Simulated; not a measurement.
**Cd2TeSe: how the free axis answers a strain**

Cd2TeSe, P-4m2, a = 4.536 Å, c = 6.394 Å. The structure is a Materials Project entry; whether it is the stable form wasn't checked. The program: PBE, PAW, 420 eV, Γ-centred 8×8×6 mesh on 4 atoms, Gaussian smearing 0.02 eV; no spin polarisation. Series: biaxial strain in the a-b plane, c and atoms relaxed; x is the strain in per cent. y is the change of c in per cent of 6.394 Å.

```
x (%) y (%)
 -6.0   7.75
 -4.0      ?
 -2.0   2.66
  0.0   0.00
  2.0  -2.73
  4.0  -5.55
```

Q: Fit y = c1 x + c2 x² to the other rows, say what c1 measures, and predict the missing y.

A: Least squares on the rows shown. y = −1.349 x − 0.009533 x². With no stress along c, c1 = −2C13/C33 = -1.349. At x = -4.0 the fit asked for gives 5.24 %. The run gave 5.24 %, the same to the digits shown.

Cost: 6 runs of about 15 core-minutes in all, on Arm Neoverse V1 (shared hosts).